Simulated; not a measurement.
# FeHO2: input and output of an SCF run

System: FeHO2, the coordinates of a database entry, unrelaxed (space group Cmcm); the cell holds 8 atoms. Forces or pressure are large there, so the entry is far from the computed equilibrium and may be faulty or of a sample under other conditions, or the chosen U doesn't suit it. Source: COD entry 1538421; the sample's temperature and pressure aren't taken into account, and it need not be the stable phase.

Level of theory: DFT, PBE+U, PAW, plane waves, scalar-relativistic (development build ahead of 0.2.0).

Input file:

```yaml
crystal:
  lattice:
    - [1.53, -6.255, 0.0]
    - [1.53, 6.255, 0.0]
    - [0.0, 0.0, 3.87]
  atoms:
    - { symbol: H, position: [0.0, 0.0, 0.0] }
    - { symbol: H, position: [0.0, 0.0, 0.5] }
    - { symbol: Fe, position: [0.675, 0.325, 0.25], spin: 4.0 }
    - { symbol: Fe, position: [0.325, 0.675, 0.75], spin: -4.0 }
    - { symbol: O, position: [0.294, 0.706, 0.25] }
    - { symbol: O, position: [0.706, 0.294, 0.75] }
    - { symbol: O, position: [0.075, 0.925, 0.25] }
    - { symbol: O, position: [0.925, 0.075, 0.75] }
magnetization:
  spin_polarized: true
hamiltonian:
  xc: pbe
  pseudopotentials: { kind: paw }
  hubbard: { sites: [{ species: Fe, l: d, u_eff: 5.3 }] }
basis:
  ecutwfc: 420
kpoints:
  mp_grid: { grid: [5, 5, 4] }
scf:
  occupations: { method: fermi_dirac, width: 0.1 }
  lower_state_search: standard
output:
  forces: true
  stress: true
```

Output (shortened):

```
basis.fft_grid_basis auto: the FFT boxes are laid along the combinations [[1, 1, 0], [0, 1, 0], [0, 0, 1]] of the cell's own vectors, 3.060, 6.439 and 3.870 Å long. The dense box has 24×45×27 points. Along the cell's own vectors, as sized, it would have 45×45×27, 1.88 times as many. [...]
H: projections on atomic orbitals take those of the free atom 1s1, of charge +0.00 (hamiltonian.pseudopotentials.projection_atoms); the dataset's partial waves leave at most 1.2e-11 of an orbital's norm unspanned inside its sphere
Fe: projections on atomic orbitals take those of the free atom [Ne] 3s2 3p6 3d6 4s2, of charge +0.00 (hamiltonian.pseudopotentials.projection_atoms); the dataset's partial waves leave at most 1.1e-6 of an orbital's norm unspanned inside its sphere
O: projections on atomic orbitals take those of the free atom [He] 2s2 2p4, of charge +0.00 (hamiltonian.pseudopotentials.projection_atoms); the dataset's partial waves leave at most 1.9e-8 of an orbital's norm unspanned inside its sphere
the run goes by scf.lower_state_search standard: where its kind and settings allow, a search for a lower-energy state can add stability tests and further SCF calculations, which can take several times, in some runs tens of times, as long as the SCF (see the manual's entry of the key); [...]
Pseudopotentials: kind: paw
Pseudopotential: H, paw, valence charge 1, recommended cutoff 420 eV (normal), H.paw
Pseudopotential: Fe, paw, valence charge 16, recommended cutoff 420 eV (normal), Fe.paw
Pseudopotential: O, paw, valence charge 6, recommended cutoff 420 eV (normal), O.paw
Functional definition: PBE
Crystal: 8 atoms, lattice volume = 74.073 Å³
Basis set: ecut = 420 eV, 1441 PW (Γ), FFT grids on a1+a2, a2, a3, exchange–correlation on 48×90×54 points (8 copies of the dense FFT grid, shifted against one another)
Bands: 41, of which v1, the nominal top of the filled ones, is band 29 counted from 1 (28 counted from 0)
Symmetry: 4 space group operations
Space group: Amm2 (ITA 38), of the structure as read, at distance tolerance 4.2e-5 Å
Magnetic group: BNS 63.460 (UNI 558), of the structure as read, at distance tolerance 4.2e-5 Å
k-points: 27 of 100 (time reversal used)
Non-local potential: H, projectors of the file, l = 0: 2, l = 1: 1
Non-local potential: Fe, projectors of the file, l = 0: 3, l = 1: 2, l = 2: 3, l = 3: 1
Non-local potential: O, projectors of the file, l = 0: 2, l = 1: 2, l = 2: 1
Initial density: superposition of atomic densities (chi_scale 0.1, normalization cell, long waves kept (reshape's long-wave potential 0.46 eV rms))
Starting moments: Σ|m| = 8 μB on 2 of 8 sites
Starting magnetic order: antiferromagnet; an inversion exchanges its spin sublattices: spin-degenerate at every k-point
Initial wavefunctions: pseudopotential atomic-orbital guess
Functional: x = pbe(κ = 0.804, μ = 0.2195149727645171), c = pbe(β = 0.06672455060314922)
SCF iter   1: F=—  HF=-11259.867110 eV  |F-HF|=—  |Δ(HF+E_count)|=         —  Δρ=1.63e-1 (↑1.63e-1 ↓1.63e-1)  dr2=8.33e1  dr2_m=3.05e0  M=-0.000 μB ∫|m|=5.673 μB  β_m=0.30  ethr=3.10e-3  ⟨swp⟩=5.4  Hψ=8341  notcnv=0  defer=10
preconditioner: auto → Kerker (q_TF=auto, 2.619 Å⁻¹)  [metal: Δε(μ)=0.002 eV  Ē_g=13.670 eV  σ=0.100 eV  W_gap=0.01  n_scr=22 (ndim 8)  ℏωp=28.0 eV  f_vac=0.028  D(μ)=7.32/eV (n_scr^D=94)]
spin=Collinear: Kerker preconditioning applied to the charge; magnetization (m = ρ↑ − ρ↓) channel mixes plain (no charge-response kernel on spin).
SCF iter   2: F=—  HF=-11257.044851 eV  |F-HF|=—  |Δ(HF+E_count)|=    2.82e0  Δρ=9.76e-2 (↑9.76e-2 ↓9.76e-2)  dr2=1.09e1  dr2_m=3.54e0  M=-0.000 μB ∫|m|=9.312 μB  β_m=1.00  ethr=3.10e-3  ⟨swp⟩=3.0  Hψ=5246  notcnv=0  defer=112
preconditioner: auto → Resta (q_TF=auto, 2.619 Å⁻¹)  ε∞=5.0  [insulator: Δε(μ)=1.483 eV  Ē_g=14.000 eV  σ=0.100 eV  W_gap=1.00  n_scr=22 (ndim 8)  ℏωp=28.0 eV  f_vac=0.018  D(μ)=0.01/eV (n_scr^D=0)  ε∞_Penn≈5.0]
spin=Collinear: Resta preconditioning applied to the charge; magnetization (m = ρ↑ − ρ↓) channel mixes plain (no charge-response kernel on spin).
SCF iter   3: F=—  HF=-11255.184757 eV  |F-HF|=—  |Δ(HF+E_count)|=    1.86e0  Δρ=3.62e-2 (↑3.62e-2 ↓3.62e-2)  dr2=3.69e0  dr2_m=5.23e-3  M=-0.000 μB ∫|m|=9.269 μB  β_m=0.30  ethr=3.10e-3  ⟨swp⟩=3.0  Hψ=4696  notcnv=0  defer=134
SCF iter   4: F=—  HF=-11255.722183 eV  |F-HF|=—  |Δ(HF+E_count)|=   5.37e-1  Δρ=2.16e-2 (↑2.16e-2 ↓2.16e-2)  dr2=7.71e-1  dr2_m=6.67e-2  M=-0.000 μB ∫|m|=8.924 μB  β_m=0.30  ethr=3.10e-3  ⟨swp⟩=3.0  Hψ=4506  notcnv=0  defer=134
SCF iter   5: F=—  HF=-11256.297386 eV  |F-HF|=—  |Δ(HF+E_count)|=   5.75e-1  Δρ=2.33e-2 (↑2.33e-2 ↓2.33e-2)  dr2=1.33e0  dr2_m=2.35e-2  M=0.000 μB ∫|m|=9.310 μB  β_m=1.00  ethr=1.33e-3  ⟨swp⟩=3.0  Hψ=4730  notcnv=0  defer=120
SCF iter   6: F=—  HF=-11256.314664 eV  |F-HF|=—  |Δ(HF+E_count)|=   1.73e-2  Δρ=1.39e-2 (↑1.39e-2 ↓1.39e-2)  dr2=5.26e-1  dr2_m=6.99e-4  M=0.000 μB ∫|m|=9.278 μB  β_m=0.30  ethr=1.33e-3  ⟨swp⟩=2.0  Hψ=3170  notcnv=0  defer=128
SCF iter   7: F=—  HF=-11256.355621 eV  |F-HF|=—  |Δ(HF+E_count)|=   4.10e-2  Δρ=3.82e-3 (↑3.82e-3 ↓3.81e-3)  dr2=1.61e-2  dr2_m=5.94e-3  M=0.000 μB ∫|m|=9.182 μB  β_m=0.30  ethr=9.06e-4  ⟨swp⟩=2.3  Hψ=3450  notcnv=0  defer=128
SCF iter   8: F=—  HF=-11256.425228 eV  |F-HF|=—  |Δ(HF+E_count)|=   6.96e-2  Δρ=2.88e-3 (↑2.88e-3 ↓2.88e-3)  dr2=1.20e-2  dr2_m=2.76e-3  M=-0.000 μB ∫|m|=9.194 μB  β_m=1.00  ethr=2.78e-5  ⟨swp⟩=2.1  Hψ=4474  notcnv=0  defer=112
SCF iter   9: F=—  HF=-11256.467387 eV  |F-HF|=—  |Δ(HF+E_count)|=   4.22e-2  Δρ=1.53e-3 (↑1.52e-3 ↓1.53e-3)  dr2=2.78e-3  dr2_m=6.90e-4  M=-0.000 μB ∫|m|=9.173 μB  β_m=0.30  ethr=2.06e-5  ⟨swp⟩=2.0  Hψ=4060  notcnv=0  defer=112
SCF iter  10: F=—  HF=-11256.484390 eV  |F-HF|=—  |Δ(HF+E_count)|=   1.70e-2  Δρ=9.26e-4 (↑9.26e-4 ↓9.25e-4)  dr2=8.31e-4  dr2_m=3.53e-4  M=0.000 μB ∫|m|=9.179 μB  β_m=0.30  ethr=4.80e-6  ⟨swp⟩=2.1  Hψ=2300  notcnv=0  defer=112
Mixer restart at iter 10: flushing history
spin-set hold released at iteration 10 (site moments contracting): the magnetisation degrees of freedom join the quasi-Newton model from the next iteration; the mixer history was flushed
SCF iter  11: F=—  HF=-11256.493289 eV  |F-HF|=—  |Δ(HF+E_count)|=   8.90e-3  Δρ=6.69e-4 (↑6.69e-4 ↓6.69e-4)  dr2=2.34e-4  dr2_m=2.20e-4  M=-0.000 μB ∫|m|=9.185 μB  β_m=0.65  ethr=1.43e-6  ⟨swp⟩=2.0  Hψ=2154  notcnv=0  defer=112
SCF iter  12: F=—  HF=-11256.504053 eV  |F-HF|=—  |Δ(HF+E_count)|=   1.08e-2  Δρ=7.87e-4 (↑7.87e-4 ↓7.85e-4)  dr2=1.10e-3  dr2_m=8.96e-5  M=0.000 μB ∫|m|=9.189 μB  β_m=0.54  ethr=4.04e-7  ⟨swp⟩=2.0  Hψ=3684  notcnv=0  defer=112
SCF iter  13: F=—  HF=-11256.503909 eV  |F-HF|=—  |Δ(HF+E_count)|=   1.43e-4  Δρ=2.51e-4 (↑2.51e-4 ↓2.51e-4)  dr2=1.86e-5  dr2_m=3.16e-5  M=0.000 μB ∫|m|=9.195 μB  β_m=0.77  ethr=4.04e-7  ⟨swp⟩=2.1  Hψ=3671  notcnv=0  defer=112
SCF iter  14: F=—  HF=-11256.503995 eV  |F-HF|=—  |Δ(HF+E_count)|=   8.58e-5  Δρ=9.72e-5 (↑9.66e-5 ↓9.72e-5)  dr2=1.24e-5  dr2_m=3.07e-6  M=-0.000 μB ∫|m|=9.195 μB  β_m=0.89  ethr=3.21e-8  ⟨swp⟩=2.0  Hψ=3847  notcnv=0  defer=110
SCF iter  15: F=—  HF=-11256.503999 eV  |F-HF|=—  |Δ(HF+E_count)|=   4.08e-6  Δρ=4.52e-5 (↑4.52e-5 ↓4.47e-5)  dr2=4.42e-6  dr2_m=9.06e-8  M=0.000 μB ∫|m|=9.195 μB  β_m=0.73  ethr=2.14e-8  ⟨swp⟩=2.0  Hψ=3211  notcnv=0  defer=110
SCF iter  16: F=—  HF=-11256.503998 eV  |F-HF|=—  |Δ(HF+E_count)|=   8.90e-7  Δρ=8.87e-6 (↑8.65e-6 ↓8.87e-6)  dr2=1.31e-7  dr2_m=2.76e-8  M=-0.000 μB ∫|m|=9.195 μB  β_m=0.87  ethr=7.62e-9  ⟨swp⟩=2.0  Hψ=2960  notcnv=0  defer=110
SCF iter  17: F=-11256.503998 eV  HF=-11256.503998 eV  |F-HF|=8.86e-10  |Δ(HF+E_count)|=   9.70e-8  Δρ=4.06e-6 (↑3.61e-6 ↓4.06e-6)  dr2=3.22e-8  dr2_m=3.44e-9  M=0.000 μB ∫|m|=9.195 μB  ethr=1.72e-10  ⟨swp⟩=4.0  Hψ=6190  notcnv=0
SCF 1 converged in 17 iterations: F = -11256.503998 eV  dr2 = 3.22e-8
  greatest PAW one-centre occupation: 1.002 electrons in one spin orbital (limit 2), on the Fe atom at site 2 (counted from 0), in its partial waves of l = 1
SCF converged after 17 iterations
Magnetization: 0.0000 μB (29.0000 up, 29.0000 down)
Absolute magnetization: 9.2056 μB (∫|ρ↑−ρ↓|, with the PAW one-centre terms)
Spin contamination: 4.9131 ħ² per cell (⟨S²⟩ above its minimum at these occupations)
Per-site moments (μB) at R_I (Å): [(-1.3305e-8, 0.5559), (-1.3305e-8, 0.5559), (3.9455, 0.8140), (-3.9455, 0.8140), (-0.0171, 0.8140), (0.0171, 0.8140), (0.1035, 0.5559), (-0.1035, 0.5559)]
Free energy (F): -11256.503998 eV
Harris-Foulkes:  -11256.503998 eV  (|F-HF|=8.86e-10)
Internal energy: -11256.503889 eV  (E = F + TS)
E sigma→0 (E₀):  -11256.503944 eV
Entropy (-TS):   -0.000109 eV (-0.014 meV/atom)
Fermi energy:    8.693288 eV
--- Per-component energies (eV) ---
  E_band       = -872.148527
  E_kinetic    = 1388.759014
  E_local      = -8232.779738  (includes V_loc(G=0)·N_el)
  E_nonlocal   = 644.248150
  E_hartree    = 3388.629065
  E_xc         = -540.183902
  E_vxc        = -691.867343  (∫ρ·V_xc dr)
  E_hubbard    = 3.307191  (on-site DFT+U / exact-exchange correction)
  E_vhub       = -23.847646  (the Hubbard potential's part of the band-sum identity)
  E_paw        = -3363.909745  (= ΣΔE_a)
  E_vpaw       = -733.924525  (= ΣTr[D̂ρ^β])
  E_aug_tail   = 0.010591  (compensation charges beyond the density's cutoff)
  E_ewald      = -4544.584515
  E_smearing   = -0.000109  (= −TS)
  E_closure    = -0.000000  (closes the sum)
  Σ components = -11256.503998   (vs F -11256.503998, Δ=0.00e0)
--- Forces (eV/Å), atoms counted from 1 ---
  atom   1  H     -0.00000000    -0.00000098     0.00000162
  atom   2  H      0.00000000    -0.00000098    -0.00000162
  atom   3  Fe     0.00000000    -0.57379683     0.00000000
  atom   4  Fe    -0.00000000     0.57379635    -0.00000000
  atom   5  O     -0.00000000     0.36047778     0.00000000
  atom   6  O      0.00000000    -0.36047846    -0.00000000
  atom   7  O      0.00000000     3.85026799    -0.00000000
  atom   8  O     -0.00000000    -3.85026653     0.00000000
  max |Σ_I F_I| component: 1.65e-6 eV/Å
--- Stress (GPa, compression-positive) ---
       10.396072       0.000000      -0.000000
        0.000000      -4.429656       0.000000
       -0.000000       0.000000      -3.276786
  P = ⅓ Tr σ = 0.8965 GPa (8.965 kbar)
```

Among 14 converged runs of this cell from various starts and settings, this end is the lowest found.

The log names the space group Amm2, not the crystal's Cmcm, as the starting moments make like atoms unequal.

A static U favours moments and orbital order; the result depends on U and need not be the measured state.

The run took 2.9 min on 2 threads of Intel(R) Xeon(R) Platinum 8259CL CPU @ 2.50GHz, with other jobs on the host, peak memory 0.49 GiB.
